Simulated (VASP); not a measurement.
# CsI (Fm-3m) in VASP: further runs

Runs on CsI. Level: PBEsol. Tasks: single point.

Program: VASP 6.6.1. These are calculated values, not measurements. Logs are shortened: lines on timing, memory, paths and dates and some standing lists are left out, and cuts for length are marked.

**1. Starting point**

The structure is cubic, space group Fm-3m (No. 225). The conventional cell has a = 7.810 Å, b = 7.810 Å, c = 7.810 Å, α = 90.00°, β = 90.00°, γ = 90.00°. Around Cs (site symmetry m-3m) lie 6 I at 3.91 Å. I (site symmetry m-3m) is surrounded by 6 Cs at 3.91 Å.

The cell comes from a database or a generator and needn't be the stable form of this composition.

**2. Single point, PBEsol**

File INCAR:

```
PREC     = Accurate       # precision mode
ENCUT    = 650            # plane-wave cutoff, eV
EDIFF    = 1E-6           # SCF threshold, eV
ISMEAR   = 0              # smearing method
SIGMA    = 0.05           # smearing width, eV
LREAL    = F              # projectors in reciprocal space
LASPH    = T              # aspherical terms in the spheres
NELM     = 100            # most SCF steps
ALGO     = Normal         # electronic algorithm
ISIF     = 2              # what is computed and relaxed
LWAVE    = F              # write WAVECAR
LCHARG   = F              # write CHGCAR
GGA      = PS             # functional
ADDGRID  = F
```

File KPOINTS:

```
regular mesh
0
Gamma
  3 3 3
```

File POSCAR:

```
CsI
1.0
    0.0000000000      3.9050812520      3.9050812520
    3.9050812520      0.0000000000      3.9050812520
    3.9050812520      3.9050812520      0.0000000000
Cs I
1 1
Direct
    0.0000000000      0.0000000000      0.0000000000
    0.5000000000      0.5000000000      0.5000000000
```

Potentials or basis: VASP PAW PBE potentials, release 64 (Cs_sv, I).

The run is started by

```sh
> cat potpaw_PBE.64/Cs_sv/POTCAR potpaw_PBE.64/I/POTCAR > POTCAR
> mpirun -np 1 vasp_std > vasp.out
```

OUTCAR:

```text
PREC = Accurate
   ENCUT = 650
   EDIFF = 1E-6
   ISMEAR = 0
   LREAL = F
   LASPH = T
   NELM = 100
   ISIF = 2
   GGA = PS

 Found      4 irreducible k-points:

 Following reciprocal coordinates:
            Coordinates               Weight
  0.000000  0.000000  0.000000      1.000000
  0.333333  0.000000  0.000000      8.000000
  0.333333  0.333333  0.000000      6.000000
 -0.333333  0.333333  0.000000     12.000000
   k-points           NKPTS =      4   k-points in BZ     NKDIM =      4   number of bands    NBANDS=     12
   number of dos      NEDOS =    301   number of ions     NIONS =      2
   total plane-waves  NPLWV = 110592
   dimension x,y,z NGX =    48 NGY =   48 NGZ =   48
   dimension x,y,z NGXF=    96 NGYF=   96 NGZF=   96
   ions per type =               1   1
   NGX,Y,Z   is equivalent  to a cutoff of  14.45, 14.45, 14.45 a.u.
   NGXF,Y,Z  is equivalent  to a cutoff of  28.90, 28.90, 28.90 a.u.
 SYSTEM =  unknown system
   PREC   = accura    normal or accurate (medium, high low for compatibility)
   ISTART =      0    job   : 0-new  1-cont  2-samecut
   ICHARG =      2    charge: 1-file 2-atom 10-const
   ISPIN  =      1    spin polarized calculation?
   LNONCOLLINEAR =      F non collinear calculations
   LSORBIT =      F    spin-orbit coupling
   LASPH  =      T    aspherical Exc in radial PAW
   ENCUT  =  650.0 eV  47.77 Ry    6.91 a.u.  11.48 11.48 11.48*2*pi/ulx,y,z
   NELM   =    100;   NELMIN=  2; NELMDL= -5     # of ELM steps
   EDIFF  = 0.1E-05   stopping-criterion for ELM
   LREAL  =      F    real-space projection
   EDIFFG = 0.1E-04   stopping-criterion for IOM
   NSW    =      0    number of steps for IOM
   IBRION =     -1    ionic relax: 0-MD 1-quasi-New 2-CG
   NFREE  =      0    steps in history (QN), initial steepest desc. (CG)
   ISIF   =      2    stress and relaxation
   ISYM   =      2    0-nonsym 1-usesym 2-fastsym
   POTIM  = 0.5000    time-step for ionic-motion
   TEBEG  =    0.0;   TEEND  =   0.0 temperature during run
   PSTRESS=    0.0 pullay stress
   NELECT =      16.0000    total number of electrons
   NUPDOWN=      -1.0000    fix difference up-down
   EMIN   =  10.00;   EMAX   =-10.00  energy-range for DOS
   EFERMI =   0.00;   METHOD = LEGACY
   ISMEAR =     0;   SIGMA  =   0.05  broadening in eV -4-tet -1-fermi 0-gaus
   EFERMI_NEDOS =   21; number of points for ismear=-14 and -15
   IALGO  =     38    algorithm
   IMIX   =      4    mixing-type and parameters
     AMIX     =   0.40;   BMIX     =  1.00
     AMIX_MAG =   1.60;   BMIX_MAG =  1.00
  volume/ion in A,a.u.               =      59.55       401.87
  Fermi-wavevector in a.u.,A,eV,Ry     =   0.838445  1.584432  9.564767  0.702991
  Thomas-Fermi vector in A             =   1.952501
   LORBIT       =      0    0 simple, 1 ext, 2 COOP (PROOUT), +10 PAW based schemes
   GGA     = PS    functional components
   LHFCALC =     F    Hartree Fock is set to
   AEXX    =    0.0000 exact exchange contribution
   IVDW    =     0    specifies the selected vdW correction
   LEPSILON=     F    determine dielectric tensor
   LRPA    =     F    only Hartree local field effects (RPA)
 non-spin polarized calculation
 Gauss-broadening in eV      SIGMA  =   0.05
  energy-cutoff  :      650.00
  volume of cell :      119.10
 maximum number of plane-waves:      4512
 NGX is ok and might be reduce to    48
   NGX = 23   NGY = 23   NGZ = 23

 number of electron      15.9999999 magnetization

 Free energy of the ion-electron system (eV)
  ---------------------------------------------------
  ext. energy  EPLUGINS =         0.00000000
  ---------------------------------------------------
  free energy    TOTEN  =        -5.75244766 eV

  energy without entropy =       -5.75244766  energy(sigma->0) =       -5.75244766

 E-fermi :  -0.5838     XC(G=0):  -6.8728

 val. band max:       -0.8478915607   @ k =   0.0000   0.0000   0.0000
 cond. band min:       2.9276100799   @ k =   0.0000   0.0000   0.0000
 fundamental gap:      3.7755016405
 Fermi energy:        -0.5838280017

 k-point     1 :       0.0000    0.0000    0.0000
  band No.  band energies     occupation
      1     -20.7975      2.00000
      2     -11.0652      2.00000
      3      -7.5762      2.00000
      4      -7.5762      2.00000
      5      -7.5762      2.00000
      6      -0.8479      2.00000
      7      -0.8479      2.00000
      8      -0.8479      2.00000
      9       2.9276      0.00000
     10       4.7646      0.00000
     11       4.7646      0.00000
     12       4.7646      0.00000

 k-point     2 :       0.3333    0.0000    0.0000
  band No.  band energies     occupation
      1     -20.7919      2.00000
      2     -11.0936      2.00000
      3      -7.5788      2.00000
      4      -7.5788      2.00000
      5      -7.5465      2.00000
      6      -1.4753      2.00000
      7      -1.1058      2.00000
      8      -1.1058      2.00000
      9       4.4667      0.00000
     10       5.0180      0.00000
     11       5.7407      0.00000
     12       5.7407      0.00000

 k-point     3 :       0.3333    0.3333    0.0000
  band No.  band energies     occupation
      1     -20.7903      2.00000
      2     -11.0580      2.00000
      3      -7.6361      2.00000
      4      -7.6249      2.00000
      5      -7.6249      2.00000
      6      -1.3261      2.00000
      7      -0.9354      2.00000
      8      -0.9354      2.00000
      9       3.7758      0.00000
     10       4.3829      0.00000
     11       5.8489      0.00000
     12       6.6994      0.00000

 k-point     4 :      -0.3333    0.3333    0.0000
  band No.  band energies     occupation
      1     -20.7884      2.00000
      2     -11.0672      2.00000
      3      -7.6918      2.00000
      4      -7.6040      2.00000
      5      -7.5831      2.00000
      6      -1.3611      2.00000
      7      -1.1239      2.00000
      8      -1.0887      2.00000
      9       4.5764      0.00000
     10       5.4099      0.00000
     11       5.8189      0.00000
     12       6.3316      0.00000

------------------------ aborting loop because EDIFF is reached ----------------------------------------

  FORCE on cell =-STRESS in cart. coord.  units (eV):
  Direction    XX          YY          ZZ          XY          YZ          ZX
  --------------------------------------------------------------------------------------
  -------------------------------------------------------------------------------------
  Total       -0.3834572     -0.3834572     -0.3834572      0.0000000      0.0000000     -0.0000000
  in kB       -5.1583073     -5.1583073     -5.1583073      0.0000000      0.0000000     -0.0000000
  external PRESSURE =      -5.1583073 kB  Pullay stress =       0.0000000 kB

 VOLUME and BASIS-vectors are now :
 -----------------------------------------------------------------------------
  energy-cutoff  :      650.00
  volume of cell :      119.10
      direct lattice vectors                 reciprocal lattice vectors
     0.000000000  3.905081252  3.905081252    -0.128038309  0.128038309  0.128038309
     3.905081252  0.000000000  3.905081252     0.128038309 -0.128038309  0.128038309
     3.905081252  3.905081252  0.000000000     0.128038309  0.128038309 -0.128038309

 POSITION                                       TOTAL-FORCE (eV/Angst)
 -----------------------------------------------------------------------------------
      0.00000      0.00000      0.00000         0.000000      0.000000      0.000000
      3.90508      3.90508      3.90508        -0.000000     -0.000000     -0.000000
 -----------------------------------------------------------------------------------
    total drift:                               -0.000000     -0.000000     -0.000000

  FREE ENERGIE OF THE ION-ELECTRON SYSTEM (eV)
  ---------------------------------------------------
  free  energy   TOTEN  =        -5.7524476635 eV

  energy  without entropy=       -5.7524476635  energy(sigma->0) =       -5.75244766
```

It took 7.6 s on 1 thread of Intel Xeon 6975P-C (Granite Rapids), shared host; peak memory 0.3 GiB.

The run converged, but some of its settings lie outside the range that counts as converged, so its numbers aren't taken as properties of the crystal.

What came out:

| Property | Result |
| --- | --- |
| Free energy | -5.7524 eV |
| Pressure | -0.5 GPa |
| Band gap on the k mesh | 3.78 eV, direct |

Caveat: the k mesh is coarse (spacing up to 0.46 Å⁻¹), so the values aren't converged; the PAW data sets were made with another functional, which shifts forces and pressure a little; spin-orbit coupling is left out, which moves the levels of the heavy elements.

**3. Single point, PBEsol**

INCAR is that of step 2.

KPOINTS is that of step 2.

File POSCAR:

```
CsI
1.0
    0.0000000000      3.9050812520      3.9050812520
    3.9050812520      0.0000000000      3.9050812520
    3.9050812520      3.9050812520      0.0000000000
Cs I
1 1
Direct
    0.0068730000      0.0052240000      0.0037130000
    0.4739350000      0.5114000000      0.5078310000
```

Potentials or basis: VASP PAW PBE potentials, release 64 (Cs_sv, I).

The run is started by

```sh
> cat potpaw_PBE.64/Cs_sv/POTCAR potpaw_PBE.64/I/POTCAR > POTCAR
> mpirun -np 1 vasp_std > vasp.out
```

OUTCAR:

```text
PREC = Accurate
   ENCUT = 650
   EDIFF = 1E-6
   ISMEAR = 0
   LREAL = F
   LASPH = T
   NELM = 100
   ISIF = 2
   GGA = PS

 Found     14 irreducible k-points:

 Following reciprocal coordinates:
            Coordinates               Weight
  0.000000  0.000000  0.000000      1.000000
  0.333333  0.000000  0.000000      2.000000
  0.000000  0.333333  0.000000      2.000000
  0.000000  0.000000  0.333333      2.000000
  0.333333  0.333333  0.333333      2.000000
  0.333333  0.333333  0.000000      2.000000
   k-points           NKPTS =     14   k-points in BZ     NKDIM =     14   number of bands    NBANDS=     12
   number of dos      NEDOS =    301   number of ions     NIONS =      2
   total plane-waves  NPLWV = 110592
   dimension x,y,z NGX =    48 NGY =   48 NGZ =   48
   dimension x,y,z NGXF=    96 NGYF=   96 NGZF=   96
   ions per type =               1   1
   NGX,Y,Z   is equivalent  to a cutoff of  14.45, 14.45, 14.45 a.u.
   NGXF,Y,Z  is equivalent  to a cutoff of  28.90, 28.90, 28.90 a.u.
 SYSTEM =  unknown system
   PREC   = accura    normal or accurate (medium, high low for compatibility)
   ISTART =      0    job   : 0-new  1-cont  2-samecut
   ICHARG =      2    charge: 1-file 2-atom 10-const
   ISPIN  =      1    spin polarized calculation?
   LNONCOLLINEAR =      F non collinear calculations
   LSORBIT =      F    spin-orbit coupling
   LASPH  =      T    aspherical Exc in radial PAW
   ENCUT  =  650.0 eV  47.77 Ry    6.91 a.u.  11.48 11.48 11.48*2*pi/ulx,y,z
   NELM   =    100;   NELMIN=  2; NELMDL= -5     # of ELM steps
   EDIFF  = 0.1E-05   stopping-criterion for ELM
   LREAL  =      F    real-space projection
   EDIFFG = 0.1E-04   stopping-criterion for IOM
   NSW    =      0    number of steps for IOM
   IBRION =     -1    ionic relax: 0-MD 1-quasi-New 2-CG
   NFREE  =      0    steps in history (QN), initial steepest desc. (CG)
   ISIF   =      2    stress and relaxation
   ISYM   =      2    0-nonsym 1-usesym 2-fastsym
   POTIM  = 0.5000    time-step for ionic-motion
   TEBEG  =    0.0;   TEEND  =   0.0 temperature during run
   PSTRESS=    0.0 pullay stress
   NELECT =      16.0000    total number of electrons
   NUPDOWN=      -1.0000    fix difference up-down
   EMIN   =  10.00;   EMAX   =-10.00  energy-range for DOS
   EFERMI =   0.00;   METHOD = LEGACY
   ISMEAR =     0;   SIGMA  =   0.05  broadening in eV -4-tet -1-fermi 0-gaus
   EFERMI_NEDOS =   21; number of points for ismear=-14 and -15
   IALGO  =     38    algorithm
   IMIX   =      4    mixing-type and parameters
     AMIX     =   0.40;   BMIX     =  1.00
     AMIX_MAG =   1.60;   BMIX_MAG =  1.00
  volume/ion in A,a.u.               =      59.55       401.87
  Fermi-wavevector in a.u.,A,eV,Ry     =   0.838445  1.584432  9.564767  0.702991
  Thomas-Fermi vector in A             =   1.952501
   LORBIT       =      0    0 simple, 1 ext, 2 COOP (PROOUT), +10 PAW based schemes
   GGA     = PS    functional components
   LHFCALC =     F    Hartree Fock is set to
   AEXX    =    0.0000 exact exchange contribution
   IVDW    =     0    specifies the selected vdW correction
   LEPSILON=     F    determine dielectric tensor
   LRPA    =     F    only Hartree local field effects (RPA)
 non-spin polarized calculation
 Gauss-broadening in eV      SIGMA  =   0.05
  energy-cutoff  :      650.00
  volume of cell :      119.10
 maximum number of plane-waves:      4512
 NGX is ok and might be reduce to    48
   NGX = 23   NGY = 23   NGZ = 23

 number of electron      16.0000000 magnetization

 Free energy of the ion-electron system (eV)
  ---------------------------------------------------
  ext. energy  EPLUGINS =         0.00000000
  ---------------------------------------------------
  free energy    TOTEN  =        -5.74442046 eV

  energy without entropy =       -5.74442046  energy(sigma->0) =       -5.74442046

 E-fermi :  -0.5929     XC(G=0):  -6.8699

 val. band max:       -0.8547126177   @ k =   0.0000   0.0000   0.0000
 cond. band min:       2.9283561394   @ k =   0.0000   0.0000   0.0000
 fundamental gap:      3.7830687572
 Fermi energy:        -0.5928916108

 k-point     1 :       0.0000    0.0000    0.0000
  band No.  band energies     occupation
      1     -20.7935      2.00000
      2     -11.0689      2.00000
      3      -7.5753      2.00000
      4      -7.5731      2.00000
      5      -7.5716      2.00000
      6      -0.8559      2.00000
      7      -0.8549      2.00000
      8      -0.8547      2.00000
      9       2.9284      0.00000
     10       4.7631      0.00000
     11       4.7763      0.00000
     12       4.7943      0.00000
[... 61 lines left out ...]
 k-point     6 :       0.3333    0.3333    0.0000
  band No.  band energies     occupation
      1     -20.7862      2.00000
      2     -11.0633      2.00000
      3      -7.6401      2.00000
      4      -7.6220      2.00000
      5      -7.6144      2.00000
      6      -1.3240      2.00000
      7      -0.9422      2.00000
      8      -0.9365      2.00000
      9       3.7882      0.00000
     10       4.3820      0.00000
     11       5.8536      0.00000
     12       6.6799      0.00000

 [... further k-points ...]
[... 5 lines left out ...]
  --------------------------------------------------------------------------------------
  -------------------------------------------------------------------------------------
  Total       -0.3823669     -0.3151345     -0.3258370      0.0047721     -0.0126843      0.0043936
  in kB       -5.1436414     -4.2392233     -4.3831947      0.0641945     -0.1706311      0.0591033
  external PRESSURE =      -4.5886865 kB  Pullay stress =       0.0000000 kB

 VOLUME and BASIS-vectors are now :
 -----------------------------------------------------------------------------
  energy-cutoff  :      650.00
  volume of cell :      119.10
      direct lattice vectors                 reciprocal lattice vectors
     0.000000000  3.905081252  3.905081252    -0.128038309  0.128038309  0.128038309
     3.905081252  0.000000000  3.905081252     0.128038309 -0.128038309  0.128038309
     3.905081252  3.905081252  0.000000000     0.128038309  0.128038309 -0.128038309

 POSITION                                       TOTAL-FORCE (eV/Angst)
 -----------------------------------------------------------------------------------
      0.03490      0.04134      0.04724         0.024760     -0.072721     -0.067040
      3.98018      3.83388      3.84781        -0.024760      0.072721      0.067040
 -----------------------------------------------------------------------------------
    total drift:                                0.000027      0.000019      0.000012

  FREE ENERGIE OF THE ION-ELECTRON SYSTEM (eV)
  ---------------------------------------------------
  free  energy   TOTEN  =        -5.7444204630 eV

  energy  without entropy=       -5.7444204630  energy(sigma->0) =       -5.74442046
```

OSZICAR:

```text
N       E                     dE             d eps       ncg     rms          rms(c)
DAV:   1     0.101780407861E+03    0.10178E+03   -0.66285E+03   336   0.126E+03
DAV:   2     0.360737698405E+01   -0.98173E+02   -0.91509E+02   512   0.172E+02
DAV:   3    -0.572725550295E+01   -0.93346E+01   -0.93118E+01   416   0.612E+01
DAV:   4    -0.588318198238E+01   -0.15593E+00   -0.15588E+00   436   0.969E+00
DAV:   5    -0.588518558023E+01   -0.20036E-02   -0.20035E-02   432   0.112E+00    0.141E+00
DAV:   6    -0.574662818425E+01    0.13856E+00   -0.19906E-01   384   0.196E+00    0.101E+00
DAV:   7    -0.573148636836E+01    0.15142E-01   -0.14347E-01   404   0.169E+00    0.590E-01
DAV:   8    -0.574265601129E+01   -0.11170E-01   -0.13363E-02   360   0.720E-01    0.735E-02
DAV:   9    -0.574417462699E+01   -0.15186E-02   -0.22871E-03   412   0.262E-01    0.732E-02
DAV:  10    -0.574439616303E+01   -0.22154E-03   -0.24363E-04   376   0.977E-02    0.180E-02
DAV:  11    -0.574441213719E+01   -0.15974E-04   -0.75198E-05   408   0.455E-02    0.641E-03
DAV:  12    -0.574442025546E+01   -0.81183E-05   -0.12177E-05   404   0.228E-02    0.517E-03
DAV:  13    -0.574442046302E+01   -0.20756E-06   -0.70111E-07   320   0.446E-03
   1 F= -.57444205E+01 E0= -.57444205E+01  d E =-.353459E-14
```

Run time: 13 s. Hardware: 1 thread of Intel Xeon 6975P-C (Granite Rapids), shared host; peak memory 0.31 GiB.

The run converged, but some of its settings lie outside the range that counts as converged, so its numbers aren't taken as properties of the crystal.

What came out:

```
Free energy            : -5.7444 eV
Pressure               : -0.5 GPa
Largest force          : 0.102 eV/Å
Band gap on the k mesh : 3.78 eV, direct
```

Caveat: the k mesh is coarse (spacing up to 0.46 Å⁻¹), so the values aren't converged; the PAW data sets were made with another functional, which shifts forces and pressure a little; spin-orbit coupling is left out, which moves the levels of the heavy elements.

**4. The reference run**

An earlier run on the cell as given: functional PBE; potentials or basis VASP PAW PBE potentials, release 64 (Cs_sv, I); cutoff 520 eV; k mesh 6 × 6 × 6; occupations fermi-dirac, width 0.05 eV; no spin polarisation.

* Pressure: 0.2 GPa
* Band gap on the k mesh: 3.90 eV, direct
